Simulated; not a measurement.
**MgZnO2 under strains and displacements**

These are results of DFT PBEsol, scalar-relativistic, plane waves, PAW, not measurements.

Plane waves to 420 eV, a k mesh through Γ of 9×9×6 on the computed 4-atom cell and Gaussian smearing (0.02 eV); no spin polarisation.

Reference cell:

```yaml
crystal:
  lattice:
    - [3.30570, 0.00000, 0.00000]
    - [-1.65285, 2.86282, 0.00000]
    - [0.00000, 0.00000, 5.20910]
  atoms:
    - { symbol: Mg, position: [0.33333, 0.66667, 0.49674] }
    - { symbol: Zn, position: [0.66667, 0.33333, 0.00318] }
    - { symbol: O, position: [0.33333, 0.66667, 0.88273] }
    - { symbol: O, position: [0.66667, 0.33333, 0.38934] }
```

Each variant moves atoms of this cell by the vectors given, if any (Å), and then applies a symmetric strain (tensor components, Cartesian axes). The reference cell isn't relaxed at this level. Energies are per atom at zero smearing, counted from the lowest variant. Pressure is positive in compression.

1. no strain; moves: O4 (0.019, -0.010, 0.148)
2. strain (xx yy zz yz xz xy, %) 5.56 5.56 -0.44 0.00 0.00 0.00; moves: Mg1 (0.000, 0.000, 0.110); Zn2 (0.000, 0.000, -0.120); O3 (0.000, 0.000, 0.183); O4 (0.000, 0.000, -0.173)
3. no strain; moves: O3 (-0.045, 0.139, -0.033)
4. strain (xx yy zz yz xz xy, %) -3.02 -3.02 2.98 0.00 0.00 0.00; moves: Mg1 (0.000, 0.000, 0.027); Zn2 (0.000, 0.000, 0.003); O3 (0.000, 0.000, -0.050); O4 (0.000, 0.000, 0.019)
5. no strain; moves: Mg1 (0.150, 0.000, 0.000)
6. strain (xx yy zz yz xz xy, %) 4.73 2.82 3.65 -0.12 -0.21 -0.63; moves: Mg1 (0.078, 0.057, 0.010); Zn2 (0.012, -0.053, -0.111); O3 (-0.027, -0.029, 0.006); O4 (-0.063, 0.025, 0.095)

(1) Order the variants by energy, lowest first.

(2) Order them by pressure, highest first.

Results:

(1) 4 (0.0 meV/atom), 3 (7.6 meV/atom), 5 (13.4 meV/atom), 1 (17.1 meV/atom), 6 (122.7 meV/atom), 2 (200.2 meV/atom).

(2) 4 (-0.69 GPa), 5 (-4.09 GPa), 3 (-4.18 GPa), 1 (-4.83 GPa), 2 (-13.10 GPa), 6 (-13.30 GPa).

Time and hardware: 6 timed runs behind this (PBEsol single point; inputs of 4 atoms) took 3 to 17 s of wall time each (median 12 s), on one thread (processor not recorded). The program was a development build.
